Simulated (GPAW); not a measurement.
## HgS: single point with PBE

Crystal: HgS.

```
Hg S
1.0
     0.00000    2.79076    2.79076
     2.79076    0.00000    2.79076
     2.79076    2.79076    0.00000
Hg S
1 1
Direct
  0.98708 0.00570 0.00066
  0.50421 0.49313 0.50371
```

The cell comes from a database or a generator and needn't be the stable form of this composition.

The cell isn't the ideal one: atoms moved at random, drawn with an rms of 0.05 Å.

```yaml
Program: GPAW 26.7.0
Task: single point
Functional: PBE
Potentials_or_basis: GPAW PAW data sets (gpaw-data 1.2.1)
Cutoff: 600 eV
Basis: pw
k_mesh: 8 × 8 × 8
Occupations: fermi-dirac, width 0.05 eV
Spin: no spin polarisation
Maxiter: 150
```

```
Pressure               : -0.1 GPa
Largest force          : 0.104 eV/Å
Band gap on the k mesh : none (metal or under the smearing width)
```

Forces in eV/Å, atoms in the order of the input:
```
Hg  -0.042  0.093  0.020
S    0.042 -0.093 -0.020
```

Stress tensor (GPa, compression positive):
```
-0.19  0.02  0.00
 0.02 -0.02 -0.01
 0.00 -0.01 -0.23
```

Levels at points of the mesh, in eV from the Fermi level:
| k point | band 9 | band 10 | band 11 | band 12 | band 13 | band 14 |
| --- | --- | --- | --- | --- | --- | --- |
| (0.00, 0.00, 0.00) | -6.28 | -1.22 | -1.22 | -1.21 | -0.75 | 9.48 |
| (0.00, 0.00, 0.50) | -5.97 | -4.84 | 0.10 | 0.10 | 3.19 | 4.87 |
| (0.00, 0.50, 0.00) | -5.97 | -4.84 | 0.10 | 0.11 | 3.18 | 4.88 |
| (0.00, 0.50, 0.50) | -5.28 | -4.31 | -2.44 | -2.43 | -1.44 | 6.67 |
| (0.50, 0.00, 0.00) | -5.97 | -4.83 | 0.11 | 0.11 | 3.18 | 4.88 |
| (0.50, 0.00, 0.50) | -5.28 | -4.32 | -2.44 | -2.44 | -1.44 | 6.69 |
| (0.50, 0.50, 0.00) | -5.28 | -4.31 | -2.44 | -2.43 | -1.44 | 6.67 |
| (0.50, 0.50, 0.50) | -5.97 | -4.84 | 0.10 | 0.11 | 3.19 | 4.87 |

It took 2.2 min on 1 thread of Arm Neoverse V1, with other jobs on the host, peak memory 0.33 GiB.

Spin-orbit coupling is left out, which matters for the levels of Hg.
